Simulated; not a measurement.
# Deforming TiO

```
Ti O
1.0
     0.00000    2.14650    2.14650
     2.14650    0.00000    2.14650
     2.14650    2.14650    0.00000
Ti O
1 1
Direct
  0.00000 0.00000 0.00000
  0.50000 0.50000 0.50000
```

Atom numbers follow the list: Ti1, O2.

Conventional cell: a = 4.293 Å, b = 4.293 Å, c = 4.293 Å, α = 90.00°, β = 90.00°, γ = 90.00°. Ti (atom 1) is surrounded by 6 O at 2.15 Å. Around O (atom 2) lie 6 Ti at 2.15 Å.

The cell is COD entry 1536851, as deposited and not checked against the literature; nothing was relaxed.

The calculation used an electronic-structure code, DFT, PBE, all-electron LAPW, scalar-relativistic.

The runs use a Γ-centred 16×16×16 k mesh, Fermi–Dirac smearing of 0.08 eV, basis error target 0.5 meV/atom, no spin polarisation.

The unchanged cell is at -1.71 GPa.

In a metal, stresses and small energies carry noise from the k mesh.

x, y and z are the Cartesian axes of the cell as listed; fractional coordinates follow a strain, and an engineering shear is twice the off-diagonal strain component.

(1) With this change (z strained by -1.5 % at fixed volume), what becomes of the energy and stress?

(2) With this change (xy engineering shear strain of +1 %), what becomes of the energy and stress?

(3) With this change (atom 2 (O) moved by (0.0000, 0.0000, 0.0800) Å), what becomes of the energy and stress and forces?

(4) What force constant does this one finite step give for O2 along its displacement (all its periodic images move with it)?

Results:

(1) Energy change +4 meV/atom; stress change (xx, yy, zz, yz, xz, xy) -2.84, -2.84, 6.51, 0.00, 0.00, 0.00 GPa, compression positive.

(2) Energy change under 1 meV/atom; stress change (xx, yy, zz, yz, xz, xy) 0.01, 0.01, -0.01, 0.00, 0.00, -0.09 GPa, compression positive.

(3) Energy change +10 meV/atom; stress change (xx, yy, zz, yz, xz, xy) -0.06, -0.06, 2.46, 0.00, 0.00, 0.00 GPa, compression positive; change of the force on O2 (0.000, 0.000, -0.528) eV/Å.

(4) k = −ΔF·u/|u|² = 6.60 eV/Å², so the force pulls the atom back.

Time and hardware: 4 timed runs behind this (inputs of 2 atoms) took 65 s to 2.2 min of wall time each, on one thread of Arm Neoverse N1 (where recorded). Some hosts were shared, and the program was a development build.
